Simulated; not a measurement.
NbS$_{2}$Cl$_{2}$: reading a single point

```
Cl Nb S
1.0
     3.18251    5.62237    0.00000
     3.18251   -5.62237    0.00000
     2.43844    0.00000   -6.33252
Cl Nb S
4 2 4
Direct
  0.42910 0.01370 0.23470
  0.98630 0.57090 0.76530
  0.57090 0.98630 0.76530
  0.01370 0.42910 0.23470
  0.12950 0.87050 0.00000
  0.87050 0.12950 0.00000
  0.85320 0.85320 0.32420
  0.14680 0.14680 0.67580
  0.65590 0.65590 0.14770
  0.34410 0.34410 0.85230
```

The numbers come from plane-wave PAW DFT: PBEsol, no spin polarisation, 420 eV, 5×5×4 Γ-centred k points, fermi-dirac occupations (width 0.0698 eV). Nothing was relaxed.

Problem. Metal or insulator? Give the gap.

Solution. The gap is 1.34 eV, direct at the points sampled. A semilocal functional usually gives too small a gap.

Problem. Is the cell too large or too small?

Solution. The pressure is -4.6 GPa (compression positive), so with the atoms held at these fractions the cell would first shrink.

Problem. Where is the largest force?

Solution. The largest is on Cl1 (and as large on other atoms): 0.71 eV/Å, components (-0.18, 0.08, 0.68). It makes 46° with the line to a nearest neighbour, Nb5 at 2.63 Å.

Problem. Which orbitals make up the band edges?

Solution. Within 0.7 eV of the edges, the states project mainly on Nb d (71 %) and Cl p (14 %) below the gap and on Nb d (53 %) and S p (32 %) above it.

Problem. Is it stable against the elements?

Solution. -1.10 eV an atom against the elements' usual phases (free molecules for gases, crystals otherwise, with no correction for O₂ or N₂), so it is bound against them; other compounds may still compete. Relaxing would lower it.

Problem. How is the charge shared?

Solution. Bader charges in e: Nb +1.73, S -0.29, Cl -0.57. In the mean Nb gives up most and Cl takes most.

Origin: a database entry at a rescaled volume.

Timing: the run behind this (10 atoms in its input) took 80 s of wall time on one thread (processor not recorded). The program was a development build.
